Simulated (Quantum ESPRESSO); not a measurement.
## TaP under changes of volume

One of the cells (15.756 Å³/atom); the others are scaled copies at fixed shape and fractional positions:

```xyz
4
Lattice="-1.6625 1.6625 5.7007 1.6625 -1.6625 5.7007 1.6625 1.6625 -5.7007" Properties=species:S:1:pos:R:3 pbc="T T T"
Ta    0.0000    0.0000    8.5463
Ta    1.6625    0.0000    5.6960
P     0.0000    0.0000    1.8974
P     0.0000    1.6625    4.7477
```

The cell is a database's computed one.

```yaml
Program: Quantum ESPRESSO 7.5
Functional: LDA
Potentials_or_basis: GBRV 1.5 LDA
Cutoff: 762 eV
Density_cutoff: 6095 eV
k_mesh: 9 × 9 × 9
Occupations: fermi-dirac, width 0.05 eV
Spin: no spin polarisation
```

```csv
volume (Å³/atom),energy over the lowest point (meV/atom),pressure (GPa)
14.811,7.03,6.2
15.126,0.00,1.0
15.441,2.57,-3.6
15.756,13.74,-7.8
16.071,32.64,-11.5
16.386,58.47,-14.8
16.702,?,?
```

What does the run at 16.702 Å³/atom give?

Energy over the lowest point 90.49 meV/atom; pressure -17.8 GPa.

Worked out: A Birch-Murnaghan fit of order 3 (a polynomial in V^(-2/3)) to the other rows has its minimum at 15.19 Å³/atom with B0 = V·E''(V) = 230 GPa and B' = 4.2 at fixed shape and positions, which overstates the stiffness. It gives 90.63 meV/atom at 16.702 Å³/atom, against the run's 90.49, and -dE/dV = -17.8 GPa, against -17.8.

Energies are extrapolated to zero smearing.

Run times: 7 timed runs behind this (LDA single point; inputs of 4 atoms) needed 78 to 85 s of wall time each (median 79 s), on 2 MPI ranks of Intel Xeon 6975P-C (Granite Rapids). Launch command: `OMP_NUM_THREADS=1 mpirun -n 2 pw.x -nk 2 -in pw.in > pw.out`. The hosts were shared with other jobs.
